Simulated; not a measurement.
Sc on a Si site + Si on a Sc site in GdScSi

Level of theory: PBE, collinear spin, scalar-relativistic; plane waves to 420 eV (PAW set soft_2), k-mesh 3×3×3.

The relaxed host crystal (no gap at this level of theory):

```cif
data_structure
_symmetry_space_group_name_H-M 'P 1'
_symmetry_Int_Tables_number 1
_cell_length_a 8.3560
_cell_length_b 8.3560
_cell_length_c 8.3560
_cell_angle_alpha 150.712
_cell_angle_beta 150.712
_cell_angle_gamma 41.897
_cell_volume 139.30
loop_
_atom_site_label
_atom_site_type_symbol
_atom_site_fract_x
_atom_site_fract_y
_atom_site_fract_z
_atom_site_occupancy
Gd1 Gd 0.67773 0.67773 0.00000 1
Gd2 Gd 0.32227 0.32227 0.00000 1
Sc1 Sc 0.00000 0.50000 0.50000 1
Sc2 Sc 0.50000 0.00000 0.50000 1
Si1 Si 0.87517 0.87517 0.00000 1
Si2 Si 0.12483 0.12483 0.00000 1
```

Supercell of 24 atoms, rows of the matrix [[-1,0,0],[0,-2,-2],[2,0,2]] times the cell vectors; Sc on a Si site at (0.875, 0.875, 0.000); Si on a Sc site at (2.000, 0.500, 0.500) in fractions of the cell above. Atoms are relaxed at the host's cell, from a start shaken by 0.03 Å near the defect.

Distances from the Sc atom (Å), by shell of the perfect crystal:

```csv
shell,perfect crystal,"relaxed, charge 0"
4 Sc,2.87,3.04 (2.96 to 3.08)
5 Gd,3.10 (3.08 to 3.10),3.22 (3.13 to 3.26)
```

```csv
charge,moment of the cell (μB),gap of the cell on the mesh (eV)
0,60.30,0.00
```

At charge 0 the unpaired electrons sit on atoms with moments (μB): 8 Gd of 7.07 to 7.16.

Formation energy of the neutral defect: 3.38 eV; no atoms are exchanged with the outside, so it hangs on no chemical potential.

Caveats: Gd without a U keeps its half-filled shell, but its 4f levels lie too near the Fermi level; open f or d shells may hold a state above the lowest; small supercell, so energies and levels can be off by tenths of an eV; one random start near the defect, so other minima are possible.

Wall time of the runs, where recorded: PBE single point (24 atoms), 60 s; PBE cell relaxation (6 atoms), 82 s; PBE relaxation (24 atoms), 14 min. They ran on 8 threads of Arm Neoverse V1. Launch command: `dft run input.yaml --threads 8 --pin off --max-ram 14336MiB --backend cpu --events-out ev --progress --plain --runs-dir out`. This isn't a like-for-like benchmark. The machines were shared, so the times are rough. The program was a development build.
